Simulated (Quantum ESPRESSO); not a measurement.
A run of Quantum ESPRESSO 7.5 is set up as follows.

File pw.in:

```
&CONTROL
  calculation = 'scf'
  prefix = 'pwscf'
  outdir = './tmp'
  pseudo_dir = './pseudo'
  tprnfor = .true.
  tstress = .true.
  disk_io = 'low'
/
&SYSTEM
  ibrav = 0
  nat = 5
  ntyp = 3
  ecutwfc = 84
  nbnd = 31
  occupations = 'smearing'
  smearing = 'fd'
  degauss = 0.00367493
/
&ELECTRONS
  conv_thr = 1d-09
  electron_maxstep = 120
  mixing_beta = 0.3
/
ATOMIC_SPECIES
Nb    92.9064 Nb.upf
K     39.0983 K.upf
O     15.9990 O.upf
CELL_PARAMETERS angstrom
   4.0291827800    0.0000000000    0.0000000000
   0.0000000000    4.0291827800    0.0000000000
   0.0000000000    0.0000000000    4.0291827800
ATOMIC_POSITIONS crystal
Nb     0.5000000000    0.5000000000    0.5000000000
K      0.0000000000    0.0000000000    0.0000000000
O      0.5000000000    0.5000000000    0.0000000000
O      0.5000000000    0.0000000000    0.5000000000
O      0.0000000000    0.5000000000    0.5000000000
K_POINTS automatic
6 6 6 0 0 0
HUBBARD {ortho-atomic}
U Nb-4d 8.0
```

scf2.in

```
&CONTROL
  calculation = 'scf'
  prefix = 'pwscf'
  outdir = './tmp'
  pseudo_dir = './pseudo'
  tprnfor = .true.
  tstress = .true.
  disk_io = 'low'
/
&SYSTEM
  ibrav = 0
  nat = 5
  ntyp = 3
  ecutwfc = 84
  nbnd = 31
  occupations = 'fixed'
/
&ELECTRONS
  conv_thr = 1d-13
  electron_maxstep = 120
  mixing_beta = 0.3
  startingpot = 'file'
  startingwfc = 'file'
/
ATOMIC_SPECIES
Nb    92.9064 Nb.upf
K     39.0983 K.upf
O     15.9990 O.upf
CELL_PARAMETERS angstrom
   4.0291827800    0.0000000000    0.0000000000
   0.0000000000    4.0291827800    0.0000000000
   0.0000000000    0.0000000000    4.0291827800
ATOMIC_POSITIONS crystal
Nb     0.5000000000    0.5000000000    0.5000000000
K      0.0000000000    0.0000000000    0.0000000000
O      0.5000000000    0.5000000000    0.0000000000
O      0.5000000000    0.0000000000    0.5000000000
O      0.0000000000    0.5000000000    0.5000000000
K_POINTS automatic
6 6 6 0 0 0
HUBBARD {ortho-atomic}
U Nb-4d 8.0
```

The input hp.in:

```
&INPUTHP
  prefix = 'pwscf'
  outdir = './tmp'
  nq1 = 1
  nq2 = 1
  nq3 = 1
  conv_thr_chi = 1d-06
  niter_max = 80
  iverbosity = 1
  alpha_mix(1) = 0.3
/
```

Potentials or basis: PseudoDojo 0.4.1 SR PBE standard.

Run with:

```bash
$ OMP_NUM_THREADS=1 pw.x -in pw.in > pw.out
$ OMP_NUM_THREADS=1 pw.x -in scf2.in > scf2.out
$ OMP_NUM_THREADS=1 hp.x -in hp.in > hp.out
```

Question: Predict the Hubbard U from linear response.

Answer: 2.96 eV.

Question: Predict the band gap on the k mesh.

Answer: 2.46 eV, indirect (least direct gap 3.24 eV).

Question: What does it give for the pressure?

Answer: 0.6 GPa.

Hubbard U from linear response:
```tsv
site	manifold	U (eV)
1	Nb-4d	2.96
```
On the first site the bare response is -0.409 and the screened one -0.185 eV⁻¹.

Caveat: the computed U isn't converged in cell size. A k mesh can miss the band edges.

Run time: the Quantum ESPRESSO run behind this (5 atoms in its input) took 4.1 min on one thread of Arm Neoverse V1. The host was shared with other jobs.
